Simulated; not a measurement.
**Varying the input for Mg$_{3}$Ti**

The reference input for the program (plane-wave DFT with PAW):

```yaml
crystal:
  lattice:
    - [3.067404, 0.0, 0.0]
    - [0.0, 5.049574, 0.0]
    - [0.0, 0.0, 5.474637]
  atoms:
    - { symbol: Mg, position: [0.0, 0.0, 0.663745] }
    - { symbol: Mg, position: [0.0, 0.5, 0.323003] }
    - { symbol: Mg, position: [0.5, 0.5, 0.845957] }
    - { symbol: Ti, position: [0.5, 0.0, 0.167295], spin: 1.0 }
basis:
  ecutwfc: 420
kpoints:
  mp_grid: { grid: [6, 4, 4] }
hamiltonian:
  xc: pbe
scf:
  occupations: { method: gaussian, width: 0.1 }
  lower_state_search: "off"
output:
  forces: true
  stress: true
  eigenvalues: true
  populations: true
magnetization:
  spin_polarized: true
```

Command:

```bash
dft run input.yaml --threads 1 --pin off --max-ram 1331MiB --backend cpu --events-out ev --progress --plain --runs-dir out
```

The run converges in 15 SCF iterations on 36 irreducible k-points: pressure 0.03 GPa, largest force 0.073 eV/Å, no gap, cell moment 1.59 μB.

Settings here are deliberately varied, not converged. Each trial's input is given as a difference from the reference's; energies are extrapolated to zero smearing where there is one, and pressure is positive in compression.

Problem. Trial 1:

```diff
 crystal:
   atoms:
-    - { symbol: Ti, position: [0.5, 0.0, 0.167295], spin: 1.0 }
+    - { symbol: Ti, position: [0.5, 0.0, 0.167295], spin: 1.25 }
 basis:
-  ecutwfc: 420
+  ecutwfc: "27 Ry"
 kpoints:
-  mp_grid: { grid: [6, 4, 4] }
+  mp_grid: { grid: [2, 1, 1], shift: [0.25, 0.25, 0.25] }
 hamiltonian:
-  xc: pbe
+  xc: lda
 scf:
-  occupations: { method: gaussian, width: 0.1 }
+  occupations: { method: gaussian, width: 0.14 }
+  max_iter: 40
```

How does this run end?

Solution. The run converges in 14 SCF iterations on 2 irreducible k-points: pressure -3.10 GPa, largest force 0.174 eV/Å, cell moment 2.00 μB. It warns that the cutoff lies under the recommended one, 420 eV for these potentials; that the mesh lowers the symmetry.

Problem. Trial 2:

```diff
 crystal:
   atoms:
-    - { symbol: Ti, position: [0.5, 0.0, 0.167295], spin: 1.0 }
+    - { symbol: Ti, position: [0.5, 0.0, 0.167295], spin: 1.25 }
 basis:
-  ecutwfc: 420
+  ecutwfc: 240
 kpoints:
-  mp_grid: { grid: [6, 4, 4] }
+  mp_grid: { grid: [2, 1, 1], shift: [0, 0, 0.5] }
 hamiltonian:
+  pseudopotentials: { kind: nc }
 scf:
+  mixing: { algorithm: msr1, ndim: 12, preconditioner: local_kerker }
+  initial_density: { chi_scale: 0, normalization: atom }
+  max_iter: 66
```

What does the program give?

Solution. The run converges in 29 SCF iterations on 2 irreducible k-points: pressure 1.81 GPa (unreliable at so low a cutoff), largest force 0.750 eV/Å (unreliable too), no gap, cell moment 1.00 μB. It warns that the cutoff lies under the recommended one, 1155 eV for these potentials.

Problem. Trial 3:

```diff
 crystal:
   atoms:
-    - { symbol: Ti, position: [0.5, 0.0, 0.167295], spin: 1.0 }
+    - { symbol: Ti, position: [0.5, 0.0, 0.167295], spin: 1.25 }
 kpoints:
-  mp_grid: { grid: [6, 4, 4] }
+  mp_grid: { grid: [2, 1, 1] }
 hamiltonian:
-  xc: pbe
+  xc: pbesol
 scf:
-  occupations: { method: gaussian, width: 0.1 }
+  occupations: { method: fermi_dirac, width: 0.012 }
```

How does this run end?

Solution. The run converges in 14 SCF iterations on 2 irreducible k-points: pressure -3.24 GPa, largest force 0.219 eV/Å, no gap, cell moment 1.00 μB.

Wall time of the runs with 4 atoms in the input: LDA single point, 3 s; PBEsol single point, 3.7 s; PBE single point (2 runs), 2 to 30 s each. They ran on one thread (processor not recorded). Each time covers all that its run computed. The program was a development build.
